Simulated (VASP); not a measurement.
FeI2:

```
I Fe
1.0
     4.04000    0.00000    0.00000
    -2.02000    3.49874    0.00000
     0.00000    0.00000    6.75000
I Fe
2 1
Cartesian
  2.0200 1.1662 5.0625
  0.0000 2.3325 1.6875
  0.0000 0.0000 0.0000
```

* Program: VASP 6.6.1
* Task: single point
* Functional: PBE
* Potentials or basis: VASP PAW PBE potentials, release 64 (I, Fe)
* Cutoff: 520 eV
* k mesh: 8 × 8 × 4
* Occupations: fermi-dirac, width 0.05 eV
* Spin: collinear spin, ferromagnetic start
* Starting moments: [0.0, 0.0, 3.0] μB

On this cell: pressure -1.2 GPa; largest force 0.583 eV/Å; net moment 4.00 μB per cell; site moments I +0.16; Fe +3.42 μB; band gap on the k mesh none (metal or under the smearing width).

The same run follows on a disturbed copy (atoms moved at random, drawn with an rms of 0.05 Å):

```
I Fe
1.0
     4.04000    0.00000    0.00000
    -2.02000    3.49874    0.00000
     0.00000    0.00000    6.75000
I Fe
2 1
Direct
  0.68028 0.34311 0.74893
  0.34075 0.66946 0.25165
  0.01019 0.98686 0.99770
```

What changes?

The energy (extrapolated to zero smearing) moves by +5.7 meV/atom; pressure -1.3 GPa; largest force 0.662 eV/Å; net moment 4.00 μB per cell; site moments I +0.16; Fe +3.42 μB; band gap on the k mesh none (metal or under the smearing width).

Forces in eV/Å, atoms in the order of the input:
```
I    0.015 -0.083  0.579
I    0.041 -0.030 -0.661
Fe  -0.056  0.113  0.081
```

Stress tensor (GPa, compression positive):
```
-1.11 -0.01  0.06
-0.01 -1.07  0.12
 0.06  0.12 -1.59
```

Caveats: the cell's inner coordinates are idealised or old, which leaves forces on the atoms; semilocal functionals often make such compounds metallic where correlation or magnetic order opens a gap, which also shifts bond lengths; this functional lacks dispersion, which binds the layers, so the pressure and a relaxed spacing across them are unreliable (some runs).

Time and hardware: of two timed runs behind this (PBE single point; inputs of 3 atoms), the shorter needed 1.7 min of wall time and the longer 9.5 min, on one MPI rank of Intel Xeon 6975P-C (Granite Rapids). Launch command: `mpirun -np 1 vasp_std > vasp.out`. The hosts were shared with other jobs.
